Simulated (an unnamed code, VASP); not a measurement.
One calculation of Ta2C, two programs

Contents of INCAR:

```
ALGO = Normal
EDIFF = 1E-7
ENCUT = 520
GGA = PE
ISIF = 2
ISMEAR = -1
LASPH = T
LCHARG = F
LREAL = F
LWAVE = F
NBANDS = 20
NELM = 80
PREC = Accurate
SIGMA = 0.05
```

File KPOINTS:

```
k-points
0
Gamma
  10 10 6
```

POSCAR

```
Ta2C
1.0
    3.1668154652      0.0000000000      0.0000000000
   -1.5834077326      2.7425426419      0.0000000000
    0.0000000000      0.0000000000      5.0434128648
Ta C
2 1
Direct
    0.6666666667      0.3333333333      0.7479900000
    0.3333333333      0.6666666667      0.2520100000
    0.0000000000      0.0000000000      0.0000000000
```

input.yaml

```yaml
crystal:
  lattice:
    - [3.1668154652, 0.0, 0.0]
    - [-1.5834077326, 2.7425426419, 0.0]
    - [0.0, 0.0, 5.0434128648]
  atoms:
    - { symbol: Ta, position: [0.6666666667, 0.3333333333, 0.74799] }
    - { symbol: Ta, position: [0.3333333333, 0.6666666667, 0.25201] }
    - { symbol: C, position: [0.0, 0.0, 0.0] }
hamiltonian:
  xc: pbe
  pseudopotentials: { kind: paw }
kpoints:
  mp_grid: { grid: [10, 10, 6] }
scf:
  occupations: { method: fermi_dirac, width: 0.05 }
output:
  forces: true
  stress: true
  eigenvalues: true
```

Change from the starting cell: volume scaled by 1.06.

Alike in both runs: task single point; functional PBE; k mesh 10 × 10 × 6; occupations fermi-dirac, width 0.05 eV; no spin polarisation.

```csv
,VASP,unnamed code
version,VASP 6.6.1,unnamed code
potentials or method,"VASP PAW PBE potentials, release 64 (Ta_pv, C)",unnamed-code PAW
plane-wave cutoff (eV),520,420
valence electrons in the cell,26,30
```

The unnamed code gave:

```
gap on the k mesh at the Fermi level (eV)       : none
pressure (GPa)                                  : -11.0
largest component of the traceless stress (GPa) : 0.85
rms of the force components (eV/Å)              : 0.128
```

**Question.** Which values does VASP return?

**Answer.** gap on the k mesh at the Fermi level (eV): none; pressure (GPa): -10.7; largest component of the traceless stress (GPa): 0.86; rms of the force components (eV/Å): 0.114.

Atom by atom the forces differ by 0.014 eV/Å (rms over components). A gap of «none» marks a metal or a gap that the smearing closes. The two sets of potentials don't hold the same shells in valence.

Spin-orbit coupling is left out, which matters for the levels of Ta.

Cost of the runs:

|  | VASP | unnamed code |
| --- | --- | --- |
| wall time | not given | 2.5 s |
| run on | 1 core | 1 thread |
| processor | Intel Xeon Platinum 8488C (Sapphire Rapids) | Intel Xeon at 2.3 GHz |
| launch command | `mpirun -np 1 vasp_std > vasp.out` | `dft run input.yaml --threads 1 --pin off --max-ram 3584MiB --backend cpu --events-out ev --progress --plain --runs-dir out` |

Each run was timed once on a host shared with other jobs, which can slow it. A time includes anything else that the run computed. The unnamed code was a development build.
